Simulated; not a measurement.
# NbRu under changes of volume

One of the cells (16.139 Å³/atom); the others are scaled copies at fixed shape and fractional positions:

```
Ru Nb
1.0
     3.18400    0.00000    0.00000
     0.00000    3.18400    0.00000
     0.00000    0.00000    3.18400
Ru Nb
1 1
Direct
  0.50000 0.50000 0.50000
  0.00000 0.00000 0.00000
```

* Program: an electronic-structure code
* Functional: LDA
* Potentials or basis: all-electron LAPW, scalar-relativistic
* Cutoff: 247 eV (chosen from the basis error)
* Basis error allowed: 0.001 eV/atom
* k mesh: 8 × 8 × 8
* Occupations: fermi-dirac, width 0.05 eV
* Spin: no spin polarisation

```csv
volume (Å³/atom),energy over the lowest point (meV/atom),pressure (GPa)
15.171,0.00,0.3
15.494,5.16,-5.1
15.817,?,?
16.139,45.00,-14.1
16.462,77.60,-18.0
16.785,117.47,-21.4
17.108,163.83,-24.4
```

Q: What does the run at 15.817 Å³/atom give?

A: Energy over the lowest point 20.53 meV/atom; pressure -9.9 GPa.

Worked out: A Birch-Murnaghan fit of order 3 (a polynomial in V^(-2/3)) to the other rows has its minimum at 15.18 Å³/atom with B0 = V·E''(V) = 266 GPa and B' = 4.4. It gives 20.56 meV/atom at 15.817 Å³/atom, against the run's 20.53, and -dE/dV = -10.0 GPa, against -9.9.

Energies are extrapolated to zero smearing.

Cost: 7 timed runs behind this (LDA single point; inputs of 2 atoms) needed 27 to 30 s of wall time each (median 29 s), on one thread of Intel Xeon at 2.5 GHz (Skylake/Cascade Lake). Launch command: `dft run input.yaml --threads 1 --pin off --max-ram 3072MiB --backend cpu --events-out ev --progress --plain --runs-dir out`. The hosts were shared with other jobs. The program was a development build.
